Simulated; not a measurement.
TaRu (Pm-3m), zone-centre modes

Computed with DFT PBEsol, scalar-relativistic, plane waves, PAW. Cutoff 420 eV, Γ-centred 16×16×16 k-points, Gaussian smearing of 0.15 eV. Spin–orbit coupling is left out, which can shift energies with elements as heavy as these. No spin polarisation.

Zero of the scan (relaxed at this level; it needn't be the usual structure):

```
CELL_PARAMETERS angstrom
-3.13981 0.00000 -3.13981
0.00000 -3.13981 -3.13981
-3.13981 -3.13981 0.00000
ATOMIC_POSITIONS crystal
Ta 0.25000 0.25000 0.25000
Ta 0.75000 0.75000 0.75000
Ru 0.00000 0.00000 0.00000
Ru 0.50000 0.50000 0.50000
```

Harmonic modes by finite displacements of 0.02 Å, without the LO–TO term. The cell doubles the primitive one, so its zone centre also holds the primitive cell's point q = (1/2, 1/2, 1/2).

At this geometry, is the structure stable against these modes?

Yes: no mode is imaginary beyond 10 cm⁻¹, and only the three translations lie near zero.

List the wavenumbers in cm⁻¹.

0, 0, 0, 85, 85, 85, 124, 124, 124, 143, 143, 143.

Cost: 1 run of about 1.8 core-minutes, on AMD EPYC 7R43 (Zen 3) (shared hosts).